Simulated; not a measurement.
Zn2SnO4 (Imma) from a database of computed structures, relaxed with r2SCAN. It is orthorhombic, Imma (No. 74); a = 5.994 Å, b = 6.235 Å, c = 8.676 Å in the conventional setting, 11.58 Å³ an atom. Around Zn lie 4 O at 1.98–2.02 Å; around Zn lie 6 O at 2.09–2.16 Å; around Sn lie 6 O at 2.04–2.09 Å; around O lie 3 Zn at 1.98–2.09 Å and 1 Sn at 2.04 Å; around O lie 2 Zn at 2.02–2.16 Å and 2 Sn at 2.09 Å.

```yaml
crystal:
  lattice:
    - [-2.99725, 3.11756, 4.33799]
    - [2.99725, -3.11756, 4.33799]
    - [2.99725, 3.11756, -4.33799]
  atoms:
    - { symbol: Zn, position: [0.39112, 0.14112, 0.25000] }
    - { symbol: Zn, position: [0.60888, 0.85888, 0.75000] }
    - { symbol: Zn, position: [0.00000, 0.50000, 0.00000] }
    - { symbol: Zn, position: [0.00000, 0.00000, 0.50000] }
    - { symbol: Sn, position: [0.50000, 0.50000, 0.00000] }
    - { symbol: Sn, position: [0.00000, 0.50000, 0.50000] }
    - { symbol: O, position: [0.75151, 0.73472, 0.01679] }
    - { symbol: O, position: [0.21794, 0.73472, 0.48321] }
    - { symbol: O, position: [0.75084, 0.26751, 0.01666] }
    - { symbol: O, position: [0.75084, 0.73418, 0.48334] }
    - { symbol: O, position: [0.24916, 0.26582, 0.51666] }
    - { symbol: O, position: [0.24916, 0.73249, 0.98334] }
    - { symbol: O, position: [0.78206, 0.26528, 0.51679] }
    - { symbol: O, position: [0.24849, 0.26528, 0.98321] }
```

The questions ask for values computed with a PAW code on this geometry. Non-magnetic throughout; all numbers are computed.

Given (6×6×6 mesh): PBE gives a direct gap of 1.05 eV at Γ.

(1) How does the gap change from PBE to PBE+SOC (6×6×6)?

(2) Estimate the gap with HSE06 on 4×4×4.

(3) Order these levels by the gap that they give, smallest first.
A. PBE0
B. HSE06
C. PBE
D. r2SCAN

(4) What are ε∞ and the Born charges with r2SCAN?

(5) Relaxed again with PBEsol, is the cell stable at the zone centre, and where do its optical modes lie?

(6) What do these levels agree on?

Results:

(1) With PBE+SOC the gap is 1.05 eV and direct, at Γ. The gap differs by 0.00 eV from PBE's.

(2) The HSE06 gap is direct at Γ: 2.82 eV. The gap differs by +1.77 eV from PBE's.

(3) C (1.05 eV), D (1.59 eV), B (2.82 eV), A (3.52 eV).

(4) The electronic dielectric tensor ε∞ is 3.93, 4.21 and 4.09 along x, y and z. Born charges, averaged over directions: Zn +2.24 to +2.32, Sn +3.78, O -2.14 to -2.04 e. The program notes that the ground state's band table doesn't vouch for all the bands that the response reads.

(5) All optical modes at Γ are real, from 74 to 623 cm⁻¹ without the longitudinal term; this says nothing of other wave vectors. With the long-range field the highest mode reaches 640 cm⁻¹. The program warns that the force constants, and all that is formed from them, aren't settled on this k mesh.

(6) r2SCAN covers 30 % of the step from PBE to HSE06. For gaps to 0.1 eV, spin-orbit coupling (up to 0.000 eV on PBE's least or direct gap) can be left out. All these functionals give a gap of the same kind, direct.

Only the levels marked +SOC include spin-orbit coupling.

The meshes of the hybrids are coarse, so their gaps aren't converged to the digits shown.

Timing: 10 timed runs behind this needed 15 s to 4.9 min of wall time each (median 31 s), on one NVIDIA H100 GPU, with 2 threads of AMD EPYC 7R13 (Zen 3). For example: r2SCAN single point, 15 s; PBE band structure, 15 s; r2SCAN relaxation, 31 s; PBE relaxation, 32 s; PBE0 single point, 3.1 min; HSE06 single point, 3.4 min. This isn't a like-for-like benchmark. The hosts were shared, and the program was a development build.
